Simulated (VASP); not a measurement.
Here is a VASP 6.6.1 calculation.

The input INCAR:

```
PREC = Accurate
ENCUT = 520
EDIFF = 1E-6
ISMEAR = -1
SIGMA = 0.05
LREAL = False
LASPH = True
NELM = 100
ALGO = Normal
ISIF = 2
LWAVE = False
LCHARG = False
METAGGA = LAK
LMIXTAU = True
```

The input KPOINTS:

```
regular mesh
0
Gamma
  8 8 4
```

The input POSCAR:

```
GaP
1.0
    3.8417188846      0.0000000000      0.0000000000
   -1.9208594423      3.3270261483      0.0000000000
    0.0000000000      0.0000000000      6.3329327300
Ga P
2 2
Direct
    0.3333333333      0.6666666667      0.0000544900
    0.6666666667      0.3333333333      0.5000544900
    0.3333333333      0.6666666667      0.3739455100
    0.6666666667      0.3333333333      0.8739455100
```

KPOINTS_OPT

```
path GMKGALHA,LM,KH
15
line-mode
reciprocal
 0.0000000000  0.0000000000  0.0000000000  G
 0.5000000000  0.0000000000  0.0000000000  M

 0.5000000000  0.0000000000  0.0000000000  M
 0.3333333333  0.3333333333  0.0000000000  K

 0.3333333333  0.3333333333  0.0000000000  K
 0.0000000000  0.0000000000  0.0000000000  G

 0.0000000000  0.0000000000  0.0000000000  G
 0.0000000000  0.0000000000  0.5000000000  A

 0.0000000000  0.0000000000  0.5000000000  A
 0.5000000000  0.0000000000  0.5000000000  L

 0.5000000000  0.0000000000  0.5000000000  L
 0.3333333333  0.3333333333  0.5000000000  H

 0.3333333333  0.3333333333  0.5000000000  H
 0.0000000000  0.0000000000  0.5000000000  A

 0.5000000000  0.0000000000  0.5000000000  L
 0.5000000000  0.0000000000  0.0000000000  M

 0.3333333333  0.3333333333  0.0000000000  K
 0.3333333333  0.3333333333  0.5000000000  H
```

Potentials or basis: VASP PAW PBE potentials, release 64 (Ga_d, P).

Run with:

```console
$ cat potpaw_PBE.64/Ga_d/POTCAR potpaw_PBE.64/P/POTCAR > POTCAR
$ mpirun -np 1 vasp_std > vasp.out
```

Task: What does it give for the largest force?

Result: 0.026 eV/Å.

Task: Estimate the band gap along the path.

Result: 2.16 eV, indirect (least direct gap 2.19 eV).

Forces in eV/Å, atoms in the order of the input:
```
Ga   0.000  0.000  0.026
Ga   0.000  0.000  0.026
P    0.000  0.000 -0.026
P    0.000  0.000 -0.026
```

Caveat: the PAW data sets were made with another functional, which shifts forces and pressure a little.

Time and hardware: the LAK band structure behind this (4 atoms in its input) took 9.6 min on one MPI rank of Intel Xeon Platinum 8488C (Sapphire Rapids). The host was shared with other jobs, which can slow a run.
